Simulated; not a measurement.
# Cu3Sn: how settings move the results

An exercise on one series of results from a longer session: the logs are not shown, and one member is left open.

Program: an electronic-structure code. Level of theory: DFT PBE, scalar-relativistic, plane waves, PAW. These are calculated values, not measurements.

2 further runs of the same task are left out: 1 for a known fault of the program, 1 set aside as unsound or not needed. Runs told in other sessions of the task aren't counted.

## The system as given

It takes space group Pmmn (No. 59, orthorhombic). The conventional cell has a = 4.320 Å, b = 5.490 Å, c = 4.740 Å, α = 90.00°, β = 90.00°, γ = 90.00°. Cu (site symmetry mm2) has 8 Cu at 2.68 to 2.74 Å and 4 Sn at 2.68 to 2.75 Å in its first shell of neighbours. Cu (site symmetry m) has 8 Cu at 2.68 to 2.75 Å and 4 Sn at 2.68 to 2.74 Å in its first shell of neighbours. Around Sn (site symmetry mm2) lie 12 Cu at 2.68 to 2.75 Å.

As a file:

```
Cu Sn
1.0
     4.32000    0.00000    0.00000
     0.00000    5.49000    0.00000
     0.00000    0.00000    4.74000
Cu Sn
6 2
Direct
  0.50000 0.00000 0.33300
  0.00000 0.50000 0.66700
  0.00000 0.25000 0.16700
  0.00000 0.75000 0.16700
  0.50000 0.75000 0.83300
  0.50000 0.25000 0.83300
  0.00000 0.00000 0.66700
  0.50000 0.50000 0.33300
```

Source of the structure: the Crystallography Open Database. It is taken as it stands there.

## The base input

Input file input.yaml:

```yaml
crystal:
  lattice:
    - [4.32, 0.0, 0.0]
    - [0.0, 5.49, 0.0]
    - [0.0, 0.0, 4.74]
  atoms:
    - { symbol: Cu, position: [0.5, 0.0, 0.333] }
    - { symbol: Cu, position: [0.0, 0.5, 0.667] }
    - { symbol: Cu, position: [0.0, 0.25, 0.167] }
    - { symbol: Cu, position: [0.0, 0.75, 0.167] }
    - { symbol: Cu, position: [0.5, 0.75, 0.833] }
    - { symbol: Cu, position: [0.5, 0.25, 0.833] }
    - { symbol: Sn, position: [0.0, 0.0, 0.667] }
    - { symbol: Sn, position: [0.5, 0.5, 0.333] }
basis:
  ecutwfc: 420
kpoints:
  mp_grid: { grid: [8, 8, 8] }
hamiltonian:
  xc: pbe
scf:
  occupations: { method: gaussian, width: 0.1 }
output:
  forces: true
  stress: true
  eigenvalues: true
  populations: true
```

Its results, from an earlier run: -6474.9017 eV/atom at zero smearing, pressure 4.55 GPa, largest force 0.536 eV/Å, no gap on the mesh, in 8 SCF cycles and 2.1 min.

Set-up of the first run:

Input file input.yaml:

```yaml
crystal:
  lattice:
    - [4.32, 0.0, 0.0]
    - [0.0, 5.49, 0.0]
    - [0.0, 0.0, 4.74]
  atoms:
    - { symbol: Cu, position: [0.5, 0.0, 0.333] }
    - { symbol: Cu, position: [0.0, 0.5, 0.667] }
    - { symbol: Cu, position: [0.0, 0.25, 0.167] }
    - { symbol: Cu, position: [0.0, 0.75, 0.167] }
    - { symbol: Cu, position: [0.5, 0.75, 0.833] }
    - { symbol: Cu, position: [0.5, 0.25, 0.833] }
    - { symbol: Sn, position: [0.0, 0.0, 0.667] }
    - { symbol: Sn, position: [0.5, 0.5, 0.333] }
basis:
  ecutwfc: 150
kpoints:
  mp_grid: { grid: [8, 8, 8] }
hamiltonian:
  xc: pbe
scf:
  occupations: { method: gaussian, width: 0.1 }
output:
  forces: true
  stress: true
  eigenvalues: true
```

Run with:

```sh
$ dft run input.yaml --threads 2 --pin off --max-ram 5120MiB --backend cpu --events-out ev --progress --plain --runs-dir out
```

Steps of the session up to this table: Plane-wave cutoff set to 150 eV; Plane-wave cutoff set to 200 eV; Plane-wave cutoff set to 250 eV; Plane-wave cutoff set to 300 eV; Plane-wave cutoff set to 350 eV; Plane-wave cutoff: 380 eV; Plane-wave cutoff set to 460 eV; Plane-wave cutoff set to 520 eV; Plane-wave cutoff set to 600 eV; Plane-wave cutoff set to 700 eV; Plane-wave cutoff: 850 eV.

One table of the session follows, with a row left open; its other results are not shown here.

It belongs to the step «The sweep of the plane-wave cutoff side by side». 

```
cutoff (eV)  ΔE (meV/atom)  pressure (GPa)  largest change of a force component (eV/Å)
        150          76707           82.01                                       0.869
        200          12841           -3.18                                       0.114
        250           2010           12.00                                       0.081
        300            207            5.54                                       0.012
        350           13.2            4.70                                       0.007
        380              ?               ?                                           ?
        420           2.99            4.55                                       0.001
        460           1.53            4.52                                       0.001
        520           0.41            4.51                                       0.000
        600           0.16            4.51                                       0.000
        700           0.05            4.51                                       0.000
        850           0.00            4.51                                       0.000
```

**Question.** Estimate the row for cutoff (eV) = 380.

Worked estimate for «ΔE (meV/atom)». A straight line through the neighbours (350, 13.2) and (420, 2.99) gives 13.2 + (2.99 − 13.2) × (380 − 350) / (420 − 350) = 8.82; a parabola fitted to 4 rows on both sides gives -11.06.

As computed: ΔE (meV/atom): 4.56; pressure (GPa): 4.58; largest change of a force component (eV/Å): 0.003. In «ΔE (meV/atom)» the line misses by +4.26 and the parabola by -15.62. Between these rows the values bend or scatter more than so simple an estimate can follow.

Limits of these values: The listed cell is far from this method's equilibrium (4.6 GPa, forces up to 0.54 eV/Å), so its values are not those of the relaxed crystal. Warnings in the runs' records: cutoff below recommended.

Time and hardware: 12 of the runs behind this (PBE single point; inputs of 8 atoms) took 37 s to 3.6 min of wall time each (median 92 s), on 2 threads of Arm Neoverse N1 or Intel Xeon at 2.5 GHz (Skylake/Cascade Lake). The hosts were shared with other jobs. The program was a development build.
